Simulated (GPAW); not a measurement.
# PbI2 (P-3m1) in GPAW: reference runs

How does PbI2 come out in PBEsol? The cell is run as given.

All numbers are computed with GPAW 26.7.0; they aren't measurements. Logs are shortened: lines on timing, memory, paths and dates and some standing lists are left out, and cuts for length are marked. The log counts tension as positive stress, the text compression.

## (1) The structure

Symmetry: P-3m1, No. 164, trigonal system. The conventional cell has a = 4.555 Å, b = 4.555 Å, c = 6.977 Å, α = 90.00°, β = 90.00°, γ = 120.00°. Pb (site symmetry -3m) has 6 I at 3.21 Å as nearest neighbours. I (site symmetry 3m) is surrounded by 3 Pb at 3.21 Å.

## (2) Single point, PBEsol

run.py

```python
from ase import Atoms
from ase.dft.bandgap import bandgap
from ase.io import write
from ase.units import GPa
from gpaw import GPAW, PW, setup_paths

setup_paths.insert(0, '.')

atoms = Atoms(['Pb', 'I', 'I'],
              cell=[[4.555, 0.0, 0.0],
                    [-2.2775, 3.9447457142, 0.0],
                    [0.0, 0.0, 6.977]],
              scaled_positions=[[0.0, 0.0, 0.0],
                                [0.6666666667, 0.3333333333, 0.735],
                                [0.3333333333, 0.6666666667, 0.265]],
              pbc=True)

calc = GPAW(mode=PW(600),
            xc='PBEsol',
            kpts={'size': (7, 7, 4), 'gamma': True},
            occupations={'name': 'fermi-dirac', 'width': 0.05},
            nbands=25,
            convergence={'density': 1e-05, 'energy': 1e-05},
            maxiter=150,
            txt='gpaw.txt')
atoms.calc = calc
energy = atoms.get_potential_energy()
forces = atoms.get_forces()
stress = atoms.get_stress()
calc.write('gs.gpw')
write('result.traj', atoms)
print(f'Energy: {energy:.6f} eV')
print('Forces (eV/A):')
print(forces.round(4))
print('Stress (GPa):', (stress / GPa).round(3))
print('Fermi level:', round(calc.get_fermi_level(), 4), 'eV')
print(f'Gap: {bandgap(calc)[0]:.4f} eV, direct: {bandgap(calc, direct=True)[0]:.4f} eV')
```

Potentials or basis: PAW data sets generated in the run's folder for this functional, pw.

On the command line:

```sh
$ gpaw-setup -f PBEsol I Pb
$ OMP_NUM_THREADS=1 python run.py
```

gpaw.txt:

```text
__  _  _
 | _ |_)|_||  |
 |__||  | ||/\| - 26.7.0

Input parameters:
  mode=PW(ecut=600.0),
  convergence={'density': 1e-05, 'energy': 1e-05},
  kpts=MonkhorstPack(size=(7, 7, 4), gamma=True),
  maxiter=150,
  nbands=25,
  occupations=Occupations(name='fermi-dirac', width=0.05),
  xc=XC(name='PBEsol')

Diagonalizing LCAO Hamiltonian
Converting LCAO to pw mode

             I

         I

       Pb

Atoms  # Å, Bohr magnetons
|   | symbol |         x |        y |        z |    initial magnetic moments |
|---|--------|-----------|----------|----------|-----------------------------|
| 0 |     Pb |  0.000000 | 0.000000 | 0.000000 | ( 0.0000,  0.0000,  0.0000) |
| 1 |      I |  2.277500 | 1.314915 | 5.128095 | ( 0.0000,  0.0000,  0.0000) |
| 2 |      I | -0.000000 | 2.629830 | 1.848905 | ( 0.0000,  0.0000,  0.0000) |

Unit cell  # Å
| periodic |         x |        y |        z |  lengths |     angles |
|----------|-----------|----------|----------|----------|------------|
|      yes |  4.555000 | 0.000000 | 0.000000 | 4.555000 |  90.000000 |
|      yes | -2.277500 | 3.944746 | 0.000000 | 4.555000 |  90.000000 |
|      yes |  0.000000 | 0.000000 | 6.977000 | 6.977000 | 120.000000 |

Number of symmetries: 12
Symmetry operations  # r_c * U_cc + t_c -> r_c
|    | kind |            matrix            |
|----|------|------------------------------|
|  0 |  σ   |  1, 1, 0,  0,-1, 0,  0, 0, 1 |
|  1 |  S6  |  1, 1, 0, -1, 0, 0,  0, 0,-1 |
|  2 |  E   |  1, 0, 0,  0, 1, 0,  0, 0, 1 |
|  3 |  C2  |  1, 0, 0, -1,-1, 0,  0, 0,-1 |
|  4 |  C2  |  0, 1, 0,  1, 0, 0,  0, 0,-1 |
|  5 |  C3  |  0, 1, 0, -1,-1, 0,  0, 0, 1 |
|  6 |  S6  |  0,-1, 0,  1, 1, 0,  0, 0,-1 |
|  7 |  σ   |  0,-1, 0, -1, 0, 0,  0, 0, 1 |
|  8 |  σ   | -1, 0, 0,  1, 1, 0,  0, 0, 1 |
|  9 |  i   | -1, 0, 0,  0,-1, 0,  0, 0,-1 |
| 10 |  C3  | -1,-1, 0,  1, 0, 0,  0, 0, 1 |
| 11 |  C2  | -1,-1, 0,  0, 1, 0,  0, 0,-1 |

BZ-sampling:
  Number of BZ points: 196
  Number of IBZ points: 28

  Monkhorst-Pack size: [7, 7, 4]
  Monkhorst-Pack shift: [0.0, 0.0, 0.125]

K-points  # in reciprocal-cell coordinates
|     |                                coordinates |     weight |
|-----|--------------------------------------------|------------|
|   0 | (  0.00000000,   0.00000000,   0.00000000) | 0.00510204 |
|   1 | (  0.00000000,   0.00000000,   0.25000000) | 0.01020408 |
|   2 | (  0.00000000,   0.00000000,   0.50000000) | 0.00510204 |
|   3 | (  0.14285714,   0.00000000,  -0.25000000) | 0.03061224 |
|   4 | (  0.14285714,   0.00000000,   0.00000000) | 0.03061224 |
|   5 | (  0.14285714,   0.00000000,   0.25000000) | 0.03061224 |
|   6 | (  0.14285714,   0.00000000,   0.50000000) | 0.03061224 |
|   7 | (  0.28571429,  -0.14285714,   0.00000000) | 0.03061224 |
|   8 | (  0.28571429,  -0.14285714,   0.25000000) | 0.06122449 |
|   9 | (  0.28571429,  -0.14285714,   0.50000000) | 0.03061224 |
| ... |                                            |            |
|  27 | (  0.42857143,   0.42857143,   0.50000000) | 0.03061224 |

Plane wave coefficients: 4204
Cutoff: 600.0 eV

Spin-components: 1 (collinear spins)
Bands:           25
Projectors:      16
Spin-degeneracy: 2
Datatype:        complex128

Parallelization:
  kpt:    1
  domain: 1
  band:   1

Density:
  Valence electrons: 28.0
  Components: 1
  Grid points: [27 27 40]
  Charge: 0.0  # |e|

Potential:
  Grid points: [27 27 40]

species:
  Pb:
    name:    Lead
    Z:       82.0
    valence: 14
    core:    68
    charge:  0.0  # [|e|]
    compensation charges:
      type: gauss
      rc: 0.38  # [Å]
      lmax: 2
    cutoffs:
      filter: 2.36  # [Å]
      core: 2.43  # [Å]
    projectors
    | kind |    occ | energy [eV] | rcut [Å] |
    |------|--------|-------------|----------|
    |   6s |  2.000 |     -12.024 |    1.259 |
    |   6p |  2.000 |      -3.525 |    1.275 |
    |   5d | 10.000 |     -21.194 |    1.217 |
    |    s |        |      15.187 |    1.259 |
    |    p |        |      23.686 |    1.275 |
    |    d |        |       6.017 |    1.217 |

    Using partial waves for Pb as LCAO basis

  I:
    name:    Iodine
    Z:       53.0
    valence: 7
    core:    46
    charge:  0.0  # [|e|]
    compensation charges:
      type: gauss
      rc: 0.37  # [Å]
      lmax: 2
    cutoffs:
      filter: 2.06  # [Å]
      core: 2.90  # [Å]
    projectors
    | kind |    occ | energy [eV] | rcut [Å] |
    |------|--------|-------------|----------|
    |   5s |  2.000 |     -17.423 |    1.164 |
    |   5p |  5.000 |      -7.100 |    1.164 |
    |    s |        |       9.788 |    1.164 |
    |    p |        |      20.112 |    1.164 |
    |    d |        |       0.000 |    1.164 |

    Using partial waves for I as LCAO basis

Reference energy: -954042.994827  # eV

eigensolver:
  PPCG
  Converge bands: occupied
  niter=2

density mixing:
  MSR1-Mixer
  Pratt-step length: 0.05
  Maximum mixing coefficient: 0.75
  Old densities: 10
  SVD Regularization: 0.005
  Good broyden scale: 1.0
  Trust region scale: 1.0
  Backstep threshold: 4.0
  History deletion threshold: 6.0
  Fourier metric: weight=20.0, sigma=0.015

occupation numbers:
  Fermi-Dirac:
    width: 0.0500  # eV

poisson solver:
  ecut: 4800.0  # eV

xc functional:
  name: PBEsol with 2 nearest neighbor stencil

convergence criteria:
- Maximum integral of absolute [dens]ity change: 1e-05 electrons / valence electron
- Maximum [total energy] change in last 3 cyles: 1e-05 eV / valence electron
- Maximum integral of absolute [eigenst]ate change: 4e-08 eV^2 / valence electron
maximum number of iterations: 150

SCF iterations
|iter     | |      energy | eigst |  dens |
|---------|-|-------------|-------|-------|
|iter:   1| |   -9.674653 | -0.30 |       |
|iter:   2| |   -9.637914 | -2.20 | -1.41 |
|iter:   3| |   -9.524387 | -2.18 | -1.45 |
|iter:   4| |   -9.523002 | -3.80 | -1.94 |
|iter:   5| |   -9.523258 | -4.59 | -2.44 |
|iter:   6| |   -9.523250c| -5.78 | -3.17 |
|iter:   7| |   -9.523253c| -6.74 | -3.67 |
|iter:   8| |   -9.523254c| -7.52c| -4.20 |
|iter:   9| |   -9.523254c| -7.49c| -4.69 |
|iter:  10| |   -9.523254c| -8.18c| -5.53c|

Converged in 10 steps
Energy contributions relative to reference atoms: (reference = -954042.994827)

Energy contributions:
  Kinetic:          19.113269
  Coulomb:         -19.940416
  Zero:             -0.090408
  External:          0.000000
  Xc:               -8.605699
  Entropy:          -0.000000
  Spinorbit:         0.000000
  ----------------------------
  Free energy:      -9.523254
  Extrapolated:     -9.523254

dipole moment: (-9.650048, -16.714373, -29.562408)  # |e|*Ang

Fermi level: 3.747
Eigenvalues  # (at kpt = [0.000, 0.000, 0.000])
| band index |      eig [eV] | occ [0-2] |
|------------|---------------|-----------|
|          0 |       -13.469 |     2.000 |
|        ... |               |           |
|          6 |        -8.916 |     2.000 |
|          7 |        -4.294 |     2.000 |
|          8 |         1.406 |     2.000 |
|          9 |         1.539 |     2.000 |
|         10 |         1.539 |     2.000 |
|         11 |         1.637 |     2.000 |
[... 8 lines left out ...]
|         20 |        10.451 |     0.000 |
|         21 |        10.451 |     0.000 |
|        ... |               |           |
|         24 |        11.608 |     0.000 |

Gap: 2.098 eV
Transition (v -> c):
  (s=0, k=2, n=13, [0.00, 0.00, 0.50]) -> (s=0, k=2, n=14, [0.00, 0.00, 0.50])
No difference between direct/indirect transitions

Forces  # eV/Ang
|        x |       y |        z |
|----------|---------|----------|
| -0.00000 | 0.00000 |  0.00000 |  # Pb   0
|  0.00000 | 0.00000 | -0.00288 |  # I    1
| -0.00000 | 0.00000 |  0.00288 |  # I    2

Stress tensor  # eV/Ang^3
|        x |        y |         z |
|----------|----------|-----------|
| 0.000144 | 0.000000 |  0.000000 |
| 0.000000 | 0.000144 |  0.000000 |
| 0.000000 | 0.000000 | -0.000800 |

# Writing to gs.gpw (mode='')
```

Run time: 41 s. Hardware: 1 thread of AMD EPYC 7R43 (Zen 3), shared host; peak memory 0.24 GiB.

Results:

- Free energy: -9.5233 eV
- Pressure: 0.0 GPa
- Band gap on the k mesh: 2.10 eV, direct

Forces in eV/Å, atoms in the order of the input:
```
Pb   0.000  0.000  0.000
I    0.000  0.000 -0.003
I    0.000  0.000  0.003
```

Caveat: spin-orbit coupling is left out, which as a rule narrows the gap of such compounds by several tenths of an eV; an odd mesh through Γ misses points on the zone boundary, where band edges often lie; this functional lacks dispersion, which binds the layers, so the pressure and a relaxed spacing across them are unreliable.
